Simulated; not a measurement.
# Cu3N (Pm-3m): settings compared

One crystal, Cu3N, is run at these levels: PBEsol+D3(BJ), PBEsol+D4, revPBE+D3(BJ), revPBE+D4; tasks: relaxation of cell and atoms.

Everything below comes from runs of the program. Logs are shortened: lines on timing, memory, paths and dates and some standing lists are left out, and cuts for length are marked.

## (1) The crystal as given

The structure is cubic, space group Pm-3m (No. 221). The conventional cell has a = 3.807 Å, b = 3.807 Å, c = 3.807 Å, α = 90.00°, β = 90.00°, γ = 90.00°. Around Cu (site symmetry 4/mmm) lie 2 N at 1.90 Å. N (site symmetry m-3m) has 6 Cu at 1.90 Å as nearest neighbours.

## (2) Relaxation of cell and atoms, PBEsol+D3(BJ)

File input.yaml:

```yaml
crystal:
  lattice:
    - [3.807, 0.0, 0.0]
    - [0.0, 3.807, 0.0]
    - [0.0, 0.0, 3.807]
  atoms:
    - { symbol: Cu, position: [0.0, 0.0, 0.5] }
    - { symbol: Cu, position: [0.0, 0.5, 0.0] }
    - { symbol: Cu, position: [0.5, 0.0, 0.0] }
    - { symbol: "N", position: [0.0, 0.0, 0.0] }
hamiltonian:
  xc: pbesol
  pseudopotentials: { kind: paw }
  dispersion: d3bj
kpoints:
  mp_grid: { grid: [7, 7, 7] }
scf:
  occupations: { method: fermi_dirac, width: 0.05 }
output:
  forces: true
  stress: true
  write_density: true
  write_potential: true
  elf: true
  volumetric_format: npy
relax:
  f_tol: 0.01
  max_steps: 40
  cell: { stress_tol: 0.05 }
```

Potentials or basis: built-in PAW.

On the command line:

```sh
$ dft run input.yaml --threads 2 --pin off --max-ram 5632MiB --backend cpu --events-out ev --progress --plain --runs-dir out
```

The log of the run:

```text
Warning: RAYON_NUM_THREADS=2 ignored (pool sized by the plan → 2); use --threads N
Engine: dft, x86_64-unknown-linux-gnu
Pseudopotentials: kind: paw
Pseudopotential: Cu, paw, valence charge 19, recommended cutoff 420 eV (normal), Cu.paw
Pseudopotential: N, paw, valence charge 5, recommended cutoff 420 eV (normal), N.paw
Functional definition: PBEsol
  exchange = pbesol_x
  correlation = pbesol_c
Crystal: 4 atoms, lattice volume = 55.176 Å³
Basis set: ecut = 420 eV, 1045 PW (Γ), exchange–correlation on 54×54×54 points (8 copies of the dense FFT grid, shifted against one another)
Bands: 38, of which v1, the nominal top of the filled ones, is band 31 counted from 1 (30 counted from 0)
Symmetry: 48 space group operations
Space group: Pm-3m (ITA 221), of the structure as read, at distance tolerance 3.8e-5 Å
k-points: 20 of 343
Non-local potential: Cu, projectors of the file, l = 0: 3, l = 1: 2, l = 2: 3, l = 3: 1
Non-local potential: N, projectors of the file, l = 0: 2, l = 1: 2, l = 2: 1
PAW form: soft (Blöchl's): semilocal exchange-correlation on the pseudo side does not see the compensation charge
PAW frozen core: Cu, regenerated for the run's functional, and the local potential with it (the file was generated under x = pbe(κ = 0.804, μ = 0.2195149727645171), c = pbe(β = 0.06672455060314922))
PAW frozen core: N, regenerated for the run's functional, and the local potential with it (the file was generated under x = pbe(κ = 0.804, μ = 0.2195149727645171), c = pbe(β = 0.06672455060314922))
PAW one-centre angular grid: Cu, 590 points (default); XC on 64 Gauss nodes
PAW one-centre angular grid: N, 110 points (default); XC on 64 Gauss nodes
Initial density: superposition of atomic densities (neutral atoms: chi_scale 0, normalization atom), corrected by the library's trained network
Initial wavefunctions: pseudopotential atomic-orbital guess
Functional: x = pbesol(κ = 0.804, μ = 0.12345679012345678), c = pbesol(β = 0.046)
SCF iter   1: F=—  HF=-20144.898902 eV  |F-HF|=—  |Δ(HF+E_count)|=         —  Δρ=1.46e-2  dr2=8.10e-2  ethr=1.77e-3  ⟨swp⟩=6.0  Hψ=2636  notcnv=0  defer=10
preconditioner: auto → Resta (q_TF=auto, 2.782 Å⁻¹)  ε∞=11.3  [insulator: Δε(μ)=0.852 eV  Ē_g=9.613 eV  σ=0.050 eV  W_gap=1.00  n_scr=18 (ndim 8)  ℏωp=30.8 eV  f_vac=0.120  D(μ)=0.00/eV (n_scr^D=0)  ε∞_Penn≈11.3]
SCF iter   2: F=—  HF=-20144.888025 eV  |F-HF|=—  |Δ(HF+E_count)|=   1.09e-2  Δρ=8.85e-3  dr2=2.45e-2  ethr=1.31e-4  ⟨swp⟩=2.0  Hψ=1390  notcnv=0  defer=32
[... 82 lines left out ...]
basis re-selected at this cell: Δ(F+E_penalty+E_count) = -5.031e-9 eV, ΔP = -0.001 GPa vs the last step (what re-selecting the basis moved, of the pressure what is left beyond the Pulay correction that the steps carried, after the strain that the cell walked since its last selection, with what the two solves' SCF thresholds leave and, on support functions, any second-order correction that the steps lacked; it is no measure of the basis error at this ecutwfc). This SCF's stress stands 1.57e-3 GPa from its target on what of the cell is left free (relax.cell.stress_tol is 5.00e-2 GPa) and its largest allowed force component is 3.40e-30 eV/Å (relax.f_tol is 1.00e-2 eV/Å): within both
SCF converged after 6 iterations
Free energy (F): -20144.966203 eV
Harris-Foulkes:  -20144.966203 eV  (|F-HF|=0.00e0)
Internal energy: -20144.966173 eV  (E = F + TS)
E sigma→0 (E₀):  -20144.966188 eV
Entropy (-TS):   -0.000030 eV (-0.008 meV/atom)
Fermi energy:    12.353167 eV
--- Per-component energies (eV) ---
  E_band       = -1340.503430
  E_kinetic    = 1031.045032
  E_local      = -15118.320975  (includes V_loc(G=0)·N_el)
  E_nonlocal   = 1229.864363
  E_hartree    = 6656.736332
  E_xc         = -324.540474
  E_vxc        = -419.504210  (∫ρ·V_xc dr)
  E_paw        = -5007.096493  (= ΣΔE_a)
  E_vpaw       = -1377.060906  (= ΣTr[D̂ρ^β])
  E_aug_tail   = 0.000502  (compensation charges beyond the density's cutoff)
  E_ewald      = -8611.994213
  E_disp       = -1.306953  (pairwise vdW)
  E_core_change = 0.646705  (= ΣΔE_core)
  E_smearing   = -0.000030  (= −TS)
  E_closure    = 0.000000  (closes the sum)
  Σ components = -20144.966203   (vs F -20144.966203, Δ=0.00e0)
--- Forces (eV/Å), atoms counted from 1 ---
  atom   1  Cu     0.00000000     0.00000000    -0.00000000
  atom   2  Cu     0.00000000    -0.00000000    -0.00000000
  atom   3  Cu     0.00000000     0.00000000     0.00000000
  atom   4  N     -0.00000000    -0.00000000     0.00000000
  max |Σ_I F_I| component: 3.22e-30 eV/Å
--- Stress (GPa, compression-positive) ---
       -0.001573       0.000000       0.000000
        0.000000      -0.001573      -0.000000
        0.000000      -0.000000      -0.001573
  P = ⅓ Tr σ = -0.0016 GPa (-0.016 kbar)
--- Band table (eV; the first three rows and the last of 20) ---
  k-point 0: bands = ["-100.3277", "-100.3183", "-100.3183", "-58.0930", "-58.0930", "-58.0930", "-57.7486", "-57.7486", "-57.7486", "-57.7439", "-57.7439", "-57.7439", "-5.3203", "6.4392", "6.9411", "6.9411", "6.9411", "7.9088", "7.9088", "7.9088", "8.4005", "8.4005", "9.3733", "9.3733", "9.6492", "9.6492", "9.6492", "10.2203", "10.2203", "10.2203", "10.2863", "13.3945", "17.7056", "17.7056", "18.8391", "18.8391", "18.8391", "24.7916"]
  k-point 1: bands = ["-100.3273", "-100.3187", "-100.3183", "-58.0928", "-58.0928", "-58.0926", "-57.7491", "-57.7485", "-57.7485", "-57.7442", "-57.7442", "-57.7439", "-5.2355", "6.0294", "6.7154", "6.7154", "6.7821", "7.9319", "8.1312", "8.1312", "8.4117", "8.4946", "9.3753", "9.6248", "9.6504", "9.6504", "9.6524", "10.2204", "10.2295", "10.2805", "10.2805", "13.6145", "16.7188", "17.8315", "18.9445", "18.9445", "20.0122", "23.6603"]
  k-point 2: bands = ["-100.3262", "-100.3198", "-100.3183", "-58.0923", "-58.0923", "-58.0918", "-57.7502", "-57.7481", "-57.7481", "-57.7450", "-57.7450", "-57.7440", "-5.0329", "4.8993", "6.3830", "6.3830", "7.1816", "7.9864", "8.3986", "8.4304", "8.4304", "8.7415", "9.3776", "9.5672", "9.6529", "9.6529", "9.7309", "10.0702", "10.2207", "10.4504", "10.4504", "13.9473", "15.8151", "18.2331", "19.2042", "19.2042", "21.7943", "21.8310"]
  k-point 19: bands = ["-100.3218", "-100.3213", "-100.3213", "-58.1397", "-58.0666", "-58.0666", "-57.7682", "-57.7680", "-57.7680", "-57.7271", "-57.7271", "-57.7269", "-3.8760", "3.8189", "3.8189", "3.8418", "8.2560", "8.8445", "8.8813", "8.8813", "8.9452", "8.9452", "8.9899", "9.8195", "9.8195", "10.0194", "10.0194", "10.1869", "11.2199", "11.8983", "11.8983", "13.3588", "13.3588", "13.5947", "18.7170", "19.8926", "20.4340", "20.4340"]
--- Relaxed structure (5 steps of the walk, 5 accepted, 2 SCFs on fresh bases) ---
  F+E_penalty+E_count = -20144.96620292 eV   max|allowed force component| = 3.402e-30 eV/Å   (the final SCF, on the basis selected at the relaxed cell)
  cell:  # Å, volume = 51.8444 Å³
    - [3.728785567909193, 1.2438297557500899e-34, -5.296307347064899e-34]
    - [8.907425992790966e-34, 3.728785567909193, 0.0]
    - [-4.012354050806742e-34, 0.0, 3.728785567909193]
  atoms:
    - { symbol: Cu, position: [-1.5809117615320877e-36, 1.0868768360330122e-36, 0.5] }
    - { symbol: Cu, position: [-1.5809117615551483e-36, 0.5, -2.634852935918556e-37] }
    - { symbol: Cu, position: [0.5, -1.0210055126476738e-36, -2.6348529359474133e-37] }
    - { symbol: N, position: [5.269705872608747e-37, 1.6467830851079327e-37, 7.90455880770774e-37] }
```

Run time: 35 s. Hardware: 2 threads of Intel Xeon at 2.50GHz (Skylake/Cascade Lake), shared host; peak memory 0.39 GiB.

Results:

| Item | Value |
| --- | --- |
| Free energy | -20144.9662 eV |
| Relaxed volume | 12.96 Å³/atom |
| Relaxed cell | a = 3.729 Å, b = 3.729 Å, c = 3.729 Å, α = 90.00°, β = 90.00°, γ = 90.00° |
| Space group after relaxing (to 0.05 Å) | Pm-3m (No. 221) |
| Energy gained by relaxing | 21.7 meV/atom |
| Ionic steps | 7 |
| Pressure after relaxing | 0.0 GPa |
| Band gap on the k mesh | 0.85 eV, indirect (least direct gap 1.21 eV) |

The path:
```
step  energy change (eV)  largest force (eV/Å)  volume (Å³)
   1              0.0000                0.0000        55.18
   2             -0.0611                0.0000        53.68
   3             -0.0909                0.0000        51.66
   4             -0.0910                0.0000        51.87
   5             -0.0867                0.0000        51.87
   6             -0.0867                0.0000        51.84
   7             -0.0867                0.0000        51.84
```

Final structure:
```
CELL_PARAMETERS angstrom
3.72879 0.00000 0.00000
0.00000 3.72879 0.00000
0.00000 0.00000 3.72879
ATOMIC_POSITIONS crystal
Cu 0.00000 0.00000 0.50000
Cu 0.00000 0.50000 0.00000
Cu 0.50000 0.00000 0.00000
N 0.00000 0.00000 0.00000
```

Caveat: odd divisions of the mesh miss points on the zone boundary, where band edges often lie, so the gap on the mesh can be too wide; the plane-wave basis is chosen anew once the cell has moved, so the energies of steps on either side of that aren't comparable; the PAW data sets come from PBE, with cores solved anew for the run's functional, which leaves a small shift of forces and pressure.

## (3) Relaxation of cell and atoms, PBEsol+D4

Edit input.yaml of step 2 so:

```diff
@@ -13,3 +13,3 @@
   pseudopotentials: { kind: paw }
-  dispersion: d3bj
+  dispersion: d4
 kpoints:
@@ -21,6 +21,2 @@
   stress: true
-  write_density: true
-  write_potential: true
-  elf: true
-  volumetric_format: npy
 relax:
```

Potentials or basis: built-in PAW.

On the command line:

```sh
$ dft run input.yaml --threads 2 --pin off --max-ram 5632MiB --backend cpu --events-out ev --progress --plain --runs-dir out
```

Wall time 32 s (2 threads of Intel Xeon at 2.50GHz (Skylake/Cascade Lake), shared host); peak memory 0.38 GiB.

It converged, with:

```
Free energy                            : -20144.5583 eV
Relaxed volume                         : 13.10 Å³/atom
Relaxed cell                           : a = 3.742 Å, b = 3.742 Å, c = 3.742 Å, α = 90.00°, β = 90.00°, γ = 90.00°
Space group after relaxing (to 0.05 Å) : Pm-3m (No. 221)
Energy gained by relaxing              : 14.7 meV/atom
Ionic steps                            : 7
Pressure after relaxing                : 0.0 GPa
Band gap on the k mesh                 : 0.86 eV
```

Step by step:
```csv
step,energy change (eV),largest force (eV/Å),volume (Å³)
1,0.0000,0.0000,55.18
2,-0.0417,0.0000,53.94
3,-0.0625,0.0000,52.29
4,-0.0624,0.0000,52.43
5,-0.0587,0.0000,52.43
6,-0.0587,0.0000,52.41
7,-0.0587,0.0000,52.41
```

Final structure:
```yaml
crystal:
  lattice:
    - [3.74222, 0.00000, 0.00000]
    - [0.00000, 3.74222, 0.00000]
    - [0.00000, 0.00000, 3.74222]
  atoms:
    - { symbol: Cu, position: [0.00000, 0.00000, 0.50000] }
    - { symbol: Cu, position: [0.00000, 0.50000, 0.00000] }
    - { symbol: Cu, position: [0.50000, 0.00000, 0.00000] }
    - { symbol: N, position: [0.00000, 0.00000, 0.00000] }
```

Caveat: odd divisions of the mesh miss points on the zone boundary, where band edges often lie, so the gap on the mesh can be too wide; the plane-wave basis is chosen anew once the cell has moved, so the energies of steps on either side of that aren't comparable; the PAW data sets come from PBE, with cores solved anew for the run's functional, which leaves a small shift of forces and pressure. A k mesh can miss the band edges.

## (4) Relaxation of cell and atoms, revPBE+D3(BJ)

Edit input.yaml of step 3 so:

```diff
@@ -11,5 +11,5 @@
 hamiltonian:
-  xc: pbesol
+  xc: revpbe
   pseudopotentials: { kind: paw }
-  dispersion: d4
+  dispersion: d3bj
 kpoints:
@@ -21,2 +21,6 @@
   stress: true
+  write_density: true
+  write_potential: true
+  elf: true
+  volumetric_format: npy
 relax:
```

On the command line:

```sh
$ dft run input.yaml --threads 2 --pin off --max-ram 5632MiB --backend cpu --events-out ev --progress --plain --runs-dir out
```

Wall time 20 s (2 threads of Intel Xeon at 2.50GHz (Skylake/Cascade Lake), shared host); peak memory 0.38 GiB.

Results (log left out):

- Free energy: -20273.2355 eV
- Relaxed volume: 13.37 Å³/atom
- Relaxed cell: a = 3.768 Å, b = 3.768 Å, c = 3.768 Å, α = 90.00°, β = 90.00°, γ = 90.00°
- Space group after relaxing (to 0.05 Å): Pm-3m (No. 221)
- Energy gained by relaxing: 5.2 meV/atom
- Ionic steps: 5
- Pressure after relaxing: 0.0 GPa
- Band gap on the k mesh: 0.93 eV, indirect (least direct gap 1.30 eV)

The path:
```csv
step,energy change (eV),largest force (eV/Å),volume (Å³)
1,0.0000,0.0000,55.18
2,-0.0146,0.0000,54.46
3,-0.0231,0.0000,53.42
4,-0.0231,0.0000,53.48
5,-0.0207,0.0000,53.48
```

Final structure:
```yaml
crystal:
  lattice:
    - [3.76765, 0.00000, 0.00000]
    - [0.00000, 3.76765, 0.00000]
    - [0.00000, 0.00000, 3.76765]
  atoms:
    - { symbol: Cu, position: [0.00000, 0.00000, 0.50000] }
    - { symbol: Cu, position: [0.00000, 0.50000, 0.00000] }
    - { symbol: Cu, position: [0.50000, 0.00000, 0.00000] }
    - { symbol: N, position: [0.00000, 0.00000, 0.00000] }
```

Levels at points of the mesh, in eV from the valence-band top:
| k point | band 29 | band 30 | band 31 | band 32 | band 33 | band 34 |
| --- | --- | --- | --- | --- | --- | --- |
| (0.00, 0.00, 0.00) | -1.64 | -1.64 | -1.58 | 1.36 | 5.70 | 5.70 |

Caveat: odd divisions of the mesh miss points on the zone boundary, where band edges often lie, so the gap on the mesh can be too wide; the plane-wave basis is chosen anew once the cell has moved, so the energies of steps on either side of that aren't comparable; the PAW data sets come from PBE, with cores solved anew for the run's functional, which leaves a small shift of forces and pressure. A k mesh can miss the band edges.

## (5) Relaxation of cell and atoms, revPBE+D4

Edit input.yaml of step 4 so:

```diff
@@ -13,3 +13,3 @@
   pseudopotentials: { kind: paw }
-  dispersion: d3bj
+  dispersion: d4
 kpoints:
@@ -21,6 +21,2 @@
   stress: true
-  write_density: true
-  write_potential: true
-  elf: true
-  volumetric_format: npy
 relax:
```

Potentials or basis: built-in PAW.

On the command line:

```sh
$ dft run input.yaml --threads 2 --pin off --max-ram 5632MiB --backend cpu --events-out ev --progress --plain --runs-dir out
```

The log of the run:

```text
Warning: RAYON_NUM_THREADS=2 ignored (pool sized by the plan → 2); use --threads N
[... 4 set-up lines as earlier in the session ...]
Functional definition: revPBE
  parameter kappa = 1.245
  parameter beta = 0.06672455060314922
  exchange = pbe_x(kappa = kappa, mu = beta*pi^2/3)
  correlation = pbe_c(beta = beta)
Crystal: 4 atoms, lattice volume = 55.176 Å³
Basis set: ecut = 420 eV, 1045 PW (Γ), exchange–correlation on 54×54×54 points (8 copies of the dense FFT grid, shifted against one another)
Bands: 38, of which v1, the nominal top of the filled ones, is band 31 counted from 1 (30 counted from 0)
[... 2 set-up lines as earlier in the session ...]
k-points: 20 of 343
[... 2 set-up lines as earlier in the session ...]
[... 84 lines left out ...]
  E_paw        = -5135.001761  (= ΣΔE_a)
  E_vpaw       = -1385.191758  (= ΣTr[D̂ρ^β])
  E_aug_tail   = 0.000790  (compensation charges beyond the density's cutoff)
  E_ewald      = -8498.558633
  E_disp       = -2.631494  (pairwise vdW)
  E_core_change = -0.103709  (= ΣΔE_core)
  E_smearing   = -0.000012  (= −TS)
  E_closure    = 0.000000  (closes the sum)
  Σ components = -20273.126342   (vs F -20273.126342, Δ=0.00e0)
--- Forces (eV/Å), atoms counted from 1 ---
  atom   1  Cu     0.00000000    -0.00000000    -0.00000000
  atom   2  Cu     0.00000000    -0.00000000    -0.00000000
  atom   3  Cu    -0.00000000     0.00000000    -0.00000000
  atom   4  N      0.00000000    -0.00000000    -0.00000000
  max |Σ_I F_I| component: 1.54e-28 eV/Å
--- Stress (GPa, compression-positive) ---
       -0.025983       0.000000      -0.000000
        0.000000      -0.025983       0.000000
       -0.000000       0.000000      -0.025983
  P = ⅓ Tr σ = -0.0260 GPa (-0.260 kbar)
--- Relaxed structure (4 steps of the walk, 4 accepted, 1 SCFs on fresh bases) ---
  F+E_penalty+E_count = -20273.12634175 eV   max|allowed force component| = 1.131e-28 eV/Å   (the final SCF, on the basis selected at the relaxed cell)
  cell:  # Å, volume = 53.9483 Å³
    - [3.7785560018773436, 3.1296361596292583e-34, 1.2839532962581572e-34]
    - [2.808647835564719e-34, 3.7785560018773436, 9.62964972193618e-35]
    - [1.6049416203226964e-34, 9.62964972193618e-35, 3.7785560018773436]
  atoms:
    - { symbol: Cu, position: [-3.293566169439645e-37, 8.727950349592794e-37, 0.49999999999999994] }
    - { symbol: Cu, position: [-5.928419105634369e-37, 0.49999999999999994, -2.3054963189038322e-37] }
    - { symbol: Cu, position: [0.49999999999999994, -1.8114613932691157e-37, -9.880698510604496e-38] }
    - { symbol: N, position: [4.610992637412754e-37, 1.6467830863318867e-38, 1.6467830850384373e-37] }
```

It took 22 s on 2 threads of Intel Xeon at 2.50GHz (Skylake/Cascade Lake), shared host; peak memory 0.38 GiB.

What came out:

* Free energy: -20273.1263 eV
* Relaxed volume: 13.49 Å³/atom
* Relaxed cell: a = 3.779 Å, b = 3.779 Å, c = 3.779 Å, α = 90.00°, β = 90.00°, γ = 90.00°
* Space group after relaxing (to 0.05 Å): Pm-3m (No. 221)
* Energy gained by relaxing: 2.7 meV/atom
* Ionic steps: 5
* Pressure after relaxing: 0.0 GPa
* Band gap on the k mesh: 0.94 eV

The path:
```
step  energy change (eV)  largest force (eV/Å)  volume (Å³)
   1              0.0000                0.0000        55.18
   2             -0.0077                0.0000        54.66
   3             -0.0124                0.0000        53.92
   4             -0.0124                0.0000        53.95
   5             -0.0107                0.0000        53.95
```

Final structure:
```
Cu N
1.0
     3.77856    0.00000    0.00000
     0.00000    3.77856    0.00000
     0.00000    0.00000    3.77856
Cu N
3 1
Cartesian
  0.0000 0.0000 1.8893
  0.0000 1.8893 0.0000
  1.8893 0.0000 0.0000
  0.0000 0.0000 0.0000
```

Caveat: odd divisions of the mesh miss points on the zone boundary, where band edges often lie, so the gap on the mesh can be too wide; the plane-wave basis is chosen anew once the cell has moved, so the energies of steps on either side of that aren't comparable; the PAW data sets come from PBE, with cores solved anew for the run's functional, which leaves a small shift of forces and pressure. A k mesh can miss the band edges.

## (6) Overview

```csv
level,gap on the mesh (eV),pressure (GPa),relaxed volume (Å³/atom)
PBEsol+D3(BJ),0.85,0.0,12.96
PBEsol+D4,0.86,0.0,13.10
revPBE+D3(BJ),0.93,0.0,13.37
revPBE+D4,0.94,0.0,13.49
```

Alike in all rows: task relaxation of cell and atoms; potentials or basis built-in PAW; no spin polarisation; cell relaxed; k mesh 7 × 7 × 7; cutoff (eV) 420; smearing fermi-dirac 0.05 eV.

Caveats: odd divisions of the mesh miss points on the zone boundary, where band edges often lie, so the gap on the mesh can be too wide; the plane-wave basis is chosen anew once the cell has moved, so the energies of steps on either side of that aren't comparable; the PAW data sets come from PBE, with cores solved anew for the run's functional, which leaves a small shift of forces and pressure.

Absolute energies hang on the potentials; compare differences alone.
